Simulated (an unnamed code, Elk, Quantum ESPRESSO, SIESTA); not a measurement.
## ScF3: energy against volume and a worked fit

Symmetry: Pm-3m, No. 221, cubic system. Conventional cell: a = 4.012 Å, b = 4.012 Å, c = 4.012 Å, α = 90.00°, β = 90.00°, γ = 90.00°. Around Sc (site symmetry m-3m) lie 6 F at 2.01 Å. F (site symmetry 4/mmm) has 2 Sc at 2.01 Å as nearest neighbours.

The cell was scaled at fixed shape and fractions and run with SIESTA, files PseudoDojo sr-lda-0.4.1-standard, DZP (energy shift 0.003 Ry; two zetas on semicore shells); LDA, k mesh 7 × 7 × 7 on the cell of 4 atoms, fermi-dirac occupations of 0.05 eV, no spin polarisation, no spin-orbit coupling. Energies are those that the program minimises, any entropy of the smearing included.

| V (Å³/atom) | energy over the lowest row (meV/atom) |
| --- | --- |
| 15.1809 | 11.63 |
| 15.5039 | 3.32 |
| 15.8269 | 0.00 |
| 16.1499 | 1.19 |
| 16.4729 | 6.28 |
| 16.7959 | ? |
| 17.1189 | 26.50 |

Q: Fit the third-order Birch-Murnaghan form, give V0, B0 and B′, and predict the energy left open.

A: With y = (V0/V)^(2/3), E = E0 + (9 V0 B0/16) [(y - 1)³ B′ + (y - 1)² (6 - 4y)]. Least squares through the rows shown give V0 = 15.8984 Å³/atom, E0 = -0.09 meV, B0 = 105.6 GPa (1 eV/Å³ = 160.218 GPa) and B′ = 5.08, with a largest miss of 0.02 meV. At V = 16.7959 the form with these constants gives 14.85 meV; the run gave 14.75 meV an atom. Other set-ups at this level, from all their volumes (Å³/atom, GPa): Elk, all-electron APW+lo, large basis: V0 15.686, B0 107.6; the unnamed code, all-electron LAPW, scalar-relativistic: V0 15.685, B0 106.5; Quantum ESPRESSO, GBRV 1.5 LDA: V0 15.681, B0 106.7. Measured volume: 16.14 Å³/atom (arxiv:1612.02755), so the fit lies -1.5 % from it. The runs are for a static lattice.

Wall time with 4 atoms in the input: LDA equation of state in the unnamed code, 59 s on 2 threads. Time covers all that its run computed. The hosts were shared with other jobs. The unnamed code was a development build. The version of Quantum ESPRESSO was 7.5.
